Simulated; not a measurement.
## SiO2 with Ge replacing Si, one structure, two calculations

Cell: a supercell of SiO2 (space group P6_422) built from a Materials Project structure (computed, not necessarily an observed phase), with the ions relaxed around the defect (PBE).

```cif
data_Si11GeO24
_symmetry_space_group_name_H-M 'C2'
_symmetry_Int_Tables_number 5
_cell_length_a 10.1210
_cell_length_b 11.0827
_cell_length_c 10.1210
_cell_angle_alpha 90.000
_cell_angle_beta 120.000
_cell_angle_gamma 90.000
loop_
_atom_site_label
_atom_site_type_symbol
_atom_site_symmetry_multiplicity
_atom_site_Wyckoff_symbol
_atom_site_fract_x
_atom_site_fract_y
_atom_site_fract_z
Ge Ge 2 b 0.0000 0.1517 0.5000
Si2 Si 2 b 0.0000 0.6778 0.5000
Si3 Si 2 a 0.0000 0.1565 0.0000
Si4 Si 2 a 0.5000 0.1797 0.0000
Si5 Si 4 c 0.2356 0.3344 0.7625
Si6 Si 4 c 0.2653 0.8349 0.7424
Si9 Si 4 c 0.2579 0.0022 0.9888
Si11 Si 4 c 0.2705 0.9961 0.4982
O13 O 4 c 0.2505 0.4367 0.6572
O14 O 4 c 0.3194 0.8938 0.6296
O15 O 4 c 0.2677 0.4419 0.1684
O16 O 4 c 0.8049 0.3974 0.1169
O17 O 4 c 0.3973 0.2641 0.8526
O18 O 4 c 0.3961 0.7420 0.8550
O19 O 4 c 0.3923 0.2617 0.3552
O20 O 4 c 0.8994 0.2389 0.3364
O21 O 4 c 0.3970 0.0983 0.0475
O22 O 4 c 0.3965 0.5707 0.0423
O23 O 4 c 0.9050 0.5962 0.5572
O24 O 4 c 0.3904 0.5581 0.5446
```

One atom of each set is listed; the run and its k-mesh use a cell of 36 atoms with edges of 10.37, 10.37, 7.50 Å.

First run. Computed with an electronic-structure code: DFT, PBE, plane waves and PAW, scalar-relativistic, 420 eV cutoff, Γ-centred 4×4×4 k-points, Fermi–Dirac smearing 0.01 eV.

```json
{"site": "Ge", "V_zz (10²¹ V/m²)": "0.36", "η": "0.83"}
{"site": "Si4", "V_zz (10²¹ V/m²)": "0.49", "η": "0.75"}
{"site": "Si6", "V_zz (10²¹ V/m²)": "0.65", "η": "0.27"}
{"site": "Si11", "V_zz (10²¹ V/m²)": "-0.84", "η": "0.82"}
{"site": "O13", "V_zz (10²¹ V/m²)": "9.92", "η": "0.13"}
{"site": "O15", "V_zz (10²¹ V/m²)": "9.89", "η": "0.18"}
{"site": "O16", "V_zz (10²¹ V/m²)": "9.72", "η": "0.17"}
{"site": "O18", "V_zz (10²¹ V/m²)": "10.39", "η": "0.07"}
{"site": "O19", "V_zz (10²¹ V/m²)": "9.50", "η": "0.15"}
{"site": "O20", "V_zz (10²¹ V/m²)": "12.50", "η": "0.16"}
{"site": "O21", "V_zz (10²¹ V/m²)": "9.55", "η": "0.10"}
{"site": "O22", "V_zz (10²¹ V/m²)": "10.34", "η": "0.11"}
{"site": "O23", "V_zz (10²¹ V/m²)": "9.21", "η": "0.13"}
{"site": "O24", "V_zz (10²¹ V/m²)": "12.36", "η": "0.18"}
```

Second run. The same atoms and settings, except that the functional is r2SCAN and the cutoff is 500 eV.

Q: Given the first result, estimate the second.

A: 

| site | V_zz | η | change of V_zz |
| --- | --- | --- | --- |
| Ge | 0.43 | 0.48 | +0.07 |
| Si4 | 0.42 | 0.85 | -0.07 |
| Si6 | 0.60 | 0.26 | -0.05 |
| Si11 | -0.81 | 0.80 | +0.03 |
| O13 | 9.76 | 0.14 | -0.16 |
| O15 | 9.74 | 0.18 | -0.15 |
| O16 | 9.57 | 0.17 | -0.15 |
| O18 | 10.24 | 0.07 | -0.15 |
| O19 | 9.35 | 0.15 | -0.15 |
| O20 | 12.33 | 0.16 | -0.17 |
| O21 | 9.40 | 0.09 | -0.15 |
| O22 | 10.19 | 0.11 | -0.15 |
| O23 | 9.06 | 0.12 | -0.15 |
| O24 | 12.16 | 0.18 | -0.20 |

The largest change of V_zz is on O24, from 12.36 to 12.16. In per cent, |V_zz| changes by -7 to -3 on Si, -2 to -1 on O (all sites that start above 0.5). Where |V_zz| stays above 0.1, η moves most on Ge, from 0.83 to 0.48. The table leaves out 6 of the 20 sites, with |V_zz| up to 9.46; their tensors move by 0.15 at most along any direction. The statements above cover all sites.

The defect repeats with the cell of 36 atoms, so it feels its images: sites between two images don't show the values beside a lone defect, and zeros or small values of η there can come from the images' arrangement. O and Si carry a gradient in the pure host already, so the values there aren't the defect's effect alone. The relaxation keeps the site symmetry 2 of the start, so the impurity can move only along its axis; a start off the site could end lower.

Run times: of two timed runs behind this (inputs of 36 atoms), the shorter took 2.9 min of wall time and the longer 9 min, on 4 threads of Arm Neoverse V1. Launch command: `dft run input.yaml --threads 4 --pin off --max-ram 8192MiB --backend cpu --events-out ev --progress --plain --runs-dir out`. The machines were shared, so the times are rough. The program was a development build.
